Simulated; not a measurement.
Input of a run:

Contents of input.yaml:

```yaml
crystal:
  lattice:
    - [2.850347435, 0.0, 0.0]
    - [0.0, 2.850347435, 0.0]
    - [0.0, 0.0, 3.861]
  atoms:
    - { symbol: Ir, position: [0.0, 0.0, 0.0] }
    - { symbol: Nb, position: [0.5, 0.5, 0.5] }
hamiltonian:
  xc: pbe
  pseudopotentials: { kind: paw }
kpoints:
  mp_grid: { grid: [9, 9, 7] }
scf:
  occupations: { method: fermi_dirac, width: 0.05 }
basis:
  ecutwfc: "500 eV"
output:
  forces: true
  stress: true
  eigenvalues: true
```

Potentials or basis: built-in PAW.

The run is started by

```sh
$ dft run input.yaml --threads 2 --pin off --max-ram 5632MiB --backend cpu --events-out ev --progress --plain --runs-dir out
```

Task: What does it give for the pressure?

Result: 6.2 GPa.

Task: Predict the band gap on the k mesh.

Result: None (metal or under the smearing width).

Stress tensor (GPa, compression positive):
```
5.45 0.00 0.00
0.00 5.45 0.00
0.00 0.00 7.79
```

The run has no spin-orbit coupling, so splittings on Ir are missing.

The PBE single point behind this (2 atoms in its input) took 1.3 s (wall time) on 2 threads of Arm Neoverse V1, with a peak memory of 0.34 GiB. The host was shared, so the time is rough. The program was a development build.
